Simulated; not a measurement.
Two states of YbN

```
Yb N
1.0
     2.41230    4.82460    2.41230
     2.41230    0.00000    2.41230
    -2.41230    0.00000    2.41230
Yb N
2 2
Cartesian
  0.0000 0.0000 0.0000
  0.0000 2.4123 2.4123
  0.0000 0.0000 2.4123
  2.4123 2.4123 2.4123
```

The numbers come from plane-wave PAW DFT: r2SCAN, 500 eV, 6×6×6 Γ-centred k points, tetrahedron occupations. Nothing was relaxed.

State A: Yb1 up, Yb2 up (collinear spin). State B: Yb1 up, Yb2 down (collinear spin).

Q: Which state is lower, and how do they differ?

A: State A is lower by 2.7 meV an atom at zero smearing. So small a gap isn't resolved on this mesh where a state is a metal.

```csv
state,free energy (meV/atom),largest moment in a small sphere (μB),net moment (μB/cell),gap on mesh (eV),pressure (GPa),largest force (eV/Å)
A,0.0,0.86,1.96,metal,-5.2,0.00
B,2.7,0.85,0.00,metal,-5.1,0.00
```

Origin: a database entry at a rescaled volume. Caveats: empty levels are not fully converged; semilocal functionals often miss the gap of such magnets; the k mesh is coarse if the cell is a metal; forces and stress under tetrahedra may miss the slope of the energy; f shells without a U or exact exchange are poorly placed.

Timing: of two timed runs behind this (inputs of 4 atoms), the shorter needed 7 min of wall time and the longer 7.1 min, on 2 threads (processor not recorded). The program was a development build.
